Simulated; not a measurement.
# Relaxing YHSe

The calculation used an electronic-structure code, DFT PBE, scalar-relativistic, plane waves, PAW. Cutoff 420 eV, Γ-centred k mesh, Gaussian smearing, no spin polarisation in the final step.

A relaxed cell is given with its space group left out.

```yaml
crystal:
  lattice:
    - [3.84429, 0.00000, 0.00000]
    - [-1.92214, 3.32925, 0.00000]
    - [0.00000, 0.00000, 3.91687]
  atoms:
    - { symbol: Y, position: [0.00000, 0.00000, 0.00000] }
    - { symbol: H, position: [0.33333, 0.66667, 0.00000] }
    - { symbol: Se, position: [0.66667, 0.33333, 0.50000] }
```

The zero of energy is the elements' standard structures at the same level (H₂ as a molecule); no fitted shifts are applied.

Task: What space group does it have?

Result: P-6m2 (No. 187). Conventional cell: a = 3.844 Å, c = 3.917 Å. Around Y lie 3 H at 2.22 Å; around H lie 3 Y at 2.22 Å; Se has 6 H at 2.96 Å and 6 Y at 2.96 Å.

Task: What is its formation energy per atom?

Result: -1.456 eV/atom.

Task: Is it a metal?

Result: No, the gap on the 12×12×8 mesh is 1.54 eV.

The final run used a 12×12×8 mesh on its 3-atom cell and 0.02 eV smearing.

Cost: 2 runs of about 0.52 core-minutes in all, on Arm Neoverse V2 (shared hosts).